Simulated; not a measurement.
# An elastic constant from a strain scan in TaRu

The calculation used DFT PBEsol, scalar-relativistic, plane waves, PAW. The runs took a 420 eV cutoff, a Γ-centred 20×20×20 mesh and Gaussian smearing (0.15 eV). Spin–orbit coupling is left out, which can shift energies with elements as heavy as these. No spin polarisation. Energies are free energies at this smearing, counted from the undisturbed cell; pressure is positive in compression.

The undisturbed cell (relaxed at this level; with this scan's settings it stands at 0.1 GPa; it needn't be the usual structure):

```
Ta Ru
1.0
     3.13981    0.00000    0.00000
     0.00000    3.13981    0.00000
     0.00000    0.00000    3.13981
Ta Ru
1 1
Direct
  0.50000 0.50000 0.50000
  0.00000 0.00000 0.00000
```

The cell is strained by ε times the Voigt pattern (0, 0, 0, 0, 1, 0) (xx, yy, zz, yz, xz, xy; engineering shear) with fractional coordinates fixed. The cell holds 2 atoms in V0 = 30.95 Å³. The stress column is τ = (1/V0) dE/dε, got from the stress tensor σ (compression positive) at each point as −det(1 + εP) σ : P(1 + εP)⁻¹, with P the pattern as a tensor.

| ε | ΔE (meV/atom) | τ (GPa) |
| --- | --- | --- |
| -0.1312 | 74.737 | -12.193 |
| -0.1125 | 54.509 | -10.227 |
| -0.0937 | 37.633 | -8.377 |
| -0.0750 | 24.080 | -6.645 |
| -0.0562 | 13.531 | -4.979 |
| -0.0375 | 6.023 | -3.330 |
| -0.0187 | 1.495 | -1.657 |
| 0.0000 | 0.000 | 0.000 |
| 0.0187 | 1.495 | 1.657 |
| 0.0375 | 6.023 | 3.330 |
| 0.0562 | 13.531 | 4.979 |
| 0.0750 | 24.080 | 6.645 |
| 0.0937 | 37.633 | 8.377 |
| 0.1125 | 54.509 | 10.227 |
| 0.1312 | 74.737 | 12.193 |
| 0.1500 | ? | ? |

Q: Which combination of elastic constants does this scan measure, and how large is it?

A: For small ε, τ = τ0 + Kε with K = pᵀCp, which for this pattern is C44 in the cubic axes. The parabola through τ at ε = -0.0187, 0 and 0.0187 has slope K = 89 GPa at zero. The energies per cell, E = NΔE, of the same two points give K = 2[E(ε₊)/ε₊ − E(ε₋)/ε₋]/[(ε₊ − ε₋)V0] = 89 GPa, in agreement.

Q: Predict the withheld row at ε = 0.1500 from the harmonic law, and compare.

A: ΔE = V0(τ0 ε + Kε²/2)/N = 96.278 meV/atom and τ = 13.29 GPa. The calculation gives 98.806 meV/atom and 14.35 GPa, a miss of 2.6 % of the harmonic energy, so the harmonic law still holds here.

In a metal these slopes depend on the k mesh and the smearing.

Timing: 9 of the runs behind this (PBEsol single point; inputs of 2 atoms) took 6.8 to 28 s of wall time each (median 21 s), on one thread of Intel Xeon Platinum 8488C (Sapphire Rapids). Launch command: `dft run input.yaml --threads 1 --pin off --max-ram 2560MiB --backend cpu --events-out ev --progress --plain --runs-dir out`. The hosts were shared, and the program was a development build.
